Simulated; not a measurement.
Al$_{3}$Cu: how the energy converges with the cutoff

Al$_{3}$Cu, P1, a = 2.756 Å, b = 2.828 Å, c = 7.588 Å, α, β, γ = 89.8°, 89.5°, 89.7°. The program: PBE, PAW, cutoff varied, Γ-centred 10×10×4 mesh on 4 atoms, Gaussian smearing 0.10 eV; no spin polarisation. Single points at one geometry with displaced atoms, the cutoff alone changed; ΔE is the energy at zero smearing over the run at 600 eV. The runs up to 350 eV lie under the cutoff recommended for these PAW datasets.

| cutoff (eV) | ΔE (meV/atom) |
| --- | --- |
| 200 | 4053.52 |
| 250 | ? |
| 300 | 89.94 |
| 350 | 9.32 |
| 420 | 1.10 |

Task: Assume ΔE falls exponentially with the cutoff, fit y = ln ΔE against x, the cutoff in eV, to the other rows, and predict the missing value.

Result: y = 8.307, 4.499, 2.232, 0.095. Means x = 317.5, y = 3.7833; Σ(Δx)² = 25675, ΣΔxΔy = -972.5; the slope is their ratio. y = 15.81 − 0.03788 x, a factor of ten per 61 eV. At 250 eV this gives ΔE = 566.80 meV/atom. The run gave 712.86, a ratio of 0.80. Between neighbouring rows the decay runs from a factor of ten per 51 eV to one per 75 eV, so one exponential is only a rough guide.

Cost: 6 runs of about 1.3 core-minutes in all, on Arm Neoverse V2 (shared hosts).